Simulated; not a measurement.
**YbS: the effect of functional**

Crystal: YbS.

```
Yb S
1.0
     0.00000    2.80014    2.80014
     2.80014    0.00000    2.80014
     2.80014    2.80014    0.00000
Yb S
1 1
Direct
  0.50000 0.50000 0.50000
  0.00000 0.00000 0.00000
```

The cell isn't the ideal one: volume scaled by 0.96.

Alike in all runs:

| Item | Value |
| --- | --- |
| Program | unnamed code |
| Task | single point |
| Potentials or basis | all-electron LAPW, scalar-relativistic |
| Cutoff | 236 eV (chosen from the basis error) |
| Basis error allowed | 0.001 eV/atom |
| k mesh | 8 × 8 × 8 |
| Occupations | fermi-dirac, width 0.05 eV |
| Spin | collinear spin, ferromagnetic start |
| Starting moments | [1.0, 0.0] μB |

Question: One run gave: pressure -6.9 GPa. Which functional did it use?
A. r2SCAN
B. LDA
C. PBEsol

Answer: B.

| functional | pressure (GPa) |
| --- | --- |
| LDA | -6.9 |
| PBEsol | -4.4 |
| r2SCAN | -1.4 |

Caveats: an open f shell can end in a state above the lowest; the starting moments weren't kept.

Runs at the PBE level aren't shown here.

Wall times with 2 atoms in the input: LDA single point, 18 s; PBEsol single point, 18 s; r2SCAN single point, 29 s. They ran on 2 threads of Intel Xeon Platinum 8375C (Ice Lake). Each time covers all that its run computed. The hosts were shared, and the program was a development build.
